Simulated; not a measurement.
An input (plane waves, PAW) for LaH3 that has something wrong with it:

```yaml
crystal:
  lattice:
    - [-1.9683626861, 1.9683626861, 2.7861173905]
    - [1.9683626861, -1.9683626861, 2.7861173905]
    - [1.9683626861, 1.9683626861, -2.7861173905]
  atoms:
    - { symbol: H, position: [0.75, 0.25, 0.5] }
    - { symbol: H, position: [0.25, 0.75, 0.5] }
    - { symbol: H, position: [0.5, 0.5, 0.0] }
    - { symbol: La, position: [0.0, 0.0, 0.0] }
basis:
  ecutwfc: 420
  ecutrho_ratio: 4
kpoints:
  mp_grid: { grid: [12, 12, 12] }
hamiltonian:
  xc: pbe
  hubbard: { sites: [{ species: La, l: g, u_eff: 4.0 }] }
scf:
  occupations: { method: gaussian, width: 0.05 }
  max_iter: 60
output:
  forces: true
  stress: true
```

Launched as:
```sh
dft run input.yaml --threads 4 --pin off --max-ram 7168MiB --backend cpu --events-out ev --progress --plain --runs-dir out
```

Question: What is wrong with it?

Answer: A U on a shell that isn't there. Against the sound input: hamiltonian.hubbard: {"sites": [{"species": "La", "l": "g", "u_eff": 4.0}]} (the cap on iterations is only a precaution).

What the program printed:

```
Error: YAML parse error: error: line 18 column 12: hamiltonian.hubbard: unknown variant `g`, expected one of `s`, `p`, `d`, `f`
  --> <input>:18:12
   |
```

The input was refused before any iteration. It ran for 0.05 s on 4 threads of Intel(R) Xeon(R) Platinum 8259CL CPU @ 2.50GHz (Skylake/Cascade Lake), on a shared host, peak memory 0.028 GiB. The run before the change (PBE, 420 eV, 12×12×12 mesh) gave:

| run | P (GPa) | gap on the mesh (eV) | cell moment (μB) | largest force component (eV/Å) |
| --- | --- | --- | --- | --- |
| sound | 0.0 | metal | – | 0.000 |

The chain of runs began from a structure of the Materials Project database, expanded in volume; all values here are this work's own. Such entries can be computed or ordered models and not known phases.
